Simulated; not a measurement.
# RbSb2PO8 — 123Sb NMR of the central transition

Cell: a computed structure from the Materials Project (it need not be an observed phase).

Space group Cc (No. 9); a = 12.6850, b = 7.2300, c = 15.2659 Å, β = 96.58°.

| site | Wyckoff | site symmetry | x | y | z |
| --- | --- | --- | --- | --- | --- |
| Rb1 | 4a | 1 | 0.1980 | 0.8793 | 0.9204 |
| Rb3 | 4a | 1 | 0.1396 | 0.8804 | 0.6469 |
| Sb5 | 4a | 1 | 0.4160 | 0.6272 | 0.7854 |
| Sb7 | 4a | 1 | 0.4901 | 0.8677 | 0.5954 |
| Sb9 | 4a | 1 | 0.4187 | 0.1273 | 0.7786 |
| Sb11 | 4a | 1 | 0.8437 | 0.8685 | 0.9685 |
| P13 | 4a | 1 | 0.7676 | 0.8876 | 0.6380 |
| P15 | 4a | 1 | 0.5667 | 0.8885 | 0.9257 |
| O17 | 4a | 1 | 0.5559 | 0.9516 | 0.3573 |
| O19 | 4a | 1 | 0.5059 | 0.6831 | 0.6919 |
| O21 | 4a | 1 | 0.3298 | 0.1796 | 0.8736 |
| O23 | 4a | 1 | 0.5382 | 0.7003 | 0.8801 |
| O25 | 4a | 1 | 0.3521 | 0.8781 | 0.7796 |
| O27 | 4a | 1 | 0.4956 | 0.9228 | 0.0002 |
| O29 | 4a | 1 | 0.6521 | 0.8658 | 0.5961 |
| O31 | 4a | 1 | 0.7798 | 0.9483 | 0.2044 |
| O33 | 4a | 1 | 0.3346 | 0.8327 | 0.5592 |
| O35 | 4a | 1 | 0.4831 | 0.3782 | 0.7851 |
| O37 | 4a | 1 | 0.6824 | 0.8701 | 0.9684 |
| O39 | 4a | 1 | 0.2951 | 0.2011 | 0.6857 |
| O41 | 4a | 1 | 0.4987 | 0.3356 | 0.0055 |
| O43 | 4a | 1 | 0.8337 | 0.9242 | 0.3855 |
| O45 | 4a | 1 | 0.4975 | 0.0799 | 0.6757 |
| O47 | 4a | 1 | 0.8392 | 0.9190 | 0.5634 |

One atom of each set is listed; the run and its k-mesh use a cell of 48 atoms with edges of 7.30, 7.30, 15.27 Å.

The numbers come from a DFT calculation (r2SCAN, plane waves and PAW, scalar-relativistic, 500 eV cutoff, Γ-centred 4×4×2 k-points, Fermi–Dirac smearing 0.02 eV).

123Sb has I = 7/2 and Q = -692.0 mb (Pyykkö 2018); at 35.2 T its Larmor frequency is ν₀ = 195.5 MHz (from the bare nuclear moment; shielding lowers the observed one by a per cent or two). Only the quadrupole interaction is simulated: positions count from each site's isotropic chemical shift, and shift anisotropy, dipolar and J coupling are left out.

Q: What does the 123Sb spectrum (static powder) show for each site?

A: 

```csv
site,first shell,C_Q (MHz),η,P_Q (MHz),δ_QIS (ppm),breadth (kHz)
Sb5,6 O at 1.97–2.08 Å,-292,0.29,296,-5846,7280
Sb7,"6 O at 1.96–2.11 Å, 1 Sb at 3.05 Å",217,0.31,220,-3240,4089
Sb9,6 O at 1.97–2.08 Å,-284,0.27,288,-5519,6806
Sb11,"6 O at 1.96–2.12 Å, 1 Sb at 3.05 Å; also 1 O at 3.48 Å",217,0.27,219,-3209,3963
```

δ_QIS = −(ν_Q²/30ν₀²)[I(I+1) − 3/4](1 + η²/3) × 10⁶ ppm with ν_Q = 3|C_Q|/[2I(2I−1)]; it falls as 1/B₀² in ppm, and the breadth as 1/B₀ in kHz.

At this cell the r2SCAN pressure is -6 GPa, so with r2SCAN the cell would shrink if it were relaxed. The entry's cell may itself be off. The largest force is 0.7 eV/Å, so the atoms aren't at the calculated equilibrium and relaxing them would move these values. Without spin–orbit coupling (the program notes it for Sb) the gradients can shift by some per cent, and by up to a factor of two, as the program warns. With these PAW files V_zz is typically within 2 to 3 % of all-electron values, but misses above 10 % occur on Sb.

Time and hardware: the run behind this (48 atoms in its input) took 37 min (wall time) on one thread of Arm Neoverse N1, with a peak memory of 2.8 GiB. The command was `dft run input.yaml --threads 1 --pin off --max-ram 3072MiB --backend cpu --events-out ev --progress --plain --runs-dir out`. The host was shared, so the time is rough. The program was a development build.
